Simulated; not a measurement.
## SiF$_{4}$: from supercell energies to defect levels (Cr on the Si site)

Method: DFT PBE, scalar-relativistic, plane waves, PAW. Run with 420 eV cutoff, 2×2×2 k-mesh, shifted by half a step, Gaussian smearing of 0.01 eV, collinear spin.

Host crystal, relaxed:

```
Si F
1.0
    -2.89421    2.89421    2.89421
     2.89421   -2.89421    2.89421
     2.89421    2.89421   -2.89421
Si F
1 4
Direct
  0.00000 0.00000 0.00000
  0.00000 0.68540 0.00000
  0.31460 0.31460 0.31460
  0.00000 0.00000 0.68540
  0.68540 0.00000 0.00000
```

The Cr on the Si site was set at (0.000, 0.000, 0.000) of the host cell, in a supercell of 40 sites (776 Å³), relaxed at fixed cell in each charge q. The host's Kohn–Sham gap is 7.82 eV and its static dielectric constant 2.0 (mean). For each charge: the supercell's free energy over the neutral one with q electrons exchanged at the valence band top, F(q) − F(0) + qE_v; the image-charge term; and the term that aligns the potential far from the defect with the host's.

```
 q F(q) − F(0) + qE_v (eV) image charge (eV) alignment (eV)
+1                   -2.097              1.130           0.127
 0                    0.000              0.000           0.000
-1                    6.251              1.130          -0.180
```

Task: Add the terms and find the levels between neighbouring charges, ε(q/q′) = [A(q′) − A(q)]/(q − q′), with and without the two corrections.

Result: A(q): -0.840 eV for +1, 0.000 eV for 0, 7.202 eV for -1.
| level | corrected (eV over E_v) | uncorrected (eV) |
| --- | --- | --- |
| (+1/0) | 0.84 | 2.10 |
| (0/-1) | 7.20 | 6.25 |

As a check, a point charge in a simple cubic cell of this volume has q²αe²/(2εL) = 1.110 q² eV (e² = 14.40 eV Å, α = 2.837, L = 9.19 Å); the shape of the real cell can change it somewhat. The term grows as q², so it pushes donor levels down and acceptor levels up. The program doubts the alignment for q = +1, -1, so levels beside it are uncertain by about that term.

Task: Which of these charges is lowest with the Fermi level at the valence band top, at mid-gap and at the conduction band bottom?

Result: The line A(q) + qE_F that lies lowest gives the charge: +1 at E_F = 0.00 eV, 0 at E_F = 3.91 eV, -1 at E_F = 7.82 eV. In charge +1, -1 the cell has partly filled levels, from a carrier spread over the host's bands, a defect level that the small cell broadens into a band, or a degenerate defect level that the symmetric start can't split, so the levels beside it are doubtful. Charges beyond those computed could lie lower near the band edges.

Task: The neutral defect forms at 3.79 eV with atoms taken from and returned to the elements. What are the formation energies at those three Fermi levels, and what share of sites would hold the defect at 1200 K with E_F at mid-gap, if the host still stood at that temperature?

Result: E_f = E_f(0) + A(q) + qE_F = 2.95, 3.79, 3.17 eV. In the dilute limit the share is exp(−E_f/k_BT) = exp(−3.789/0.1034) = 1.2×10⁻¹⁶, leaving out degeneracy and vibrational entropy. Both elements stand at their elemental potentials, a limit that the host or competing compounds often put out of reach. The small cell and the narrow Kohn–Sham gap leave errors of tenths of an eV or more, which change the share by orders of magnitude.

Run times: 7 of the runs behind this (inputs of 2 to 40 atoms) took 1.4 to 94 s of wall time each (median 17 s), on 1 to 4 threads of Intel Xeon Platinum 8488C (Sapphire Rapids), where recorded. Among them: PBE single point, 7.3 s on 4 threads; PBE relaxation (3 runs), 60 to 94 s each on 4 threads. Launch command of the longest: `dft run input.yaml --threads 4 --pin off --max-ram 6144MiB --backend cpu --events-out ev --progress --plain --runs-dir out`. Each time covers all that its run computed. Some machines were shared, so the times are rough. The program was a development build.
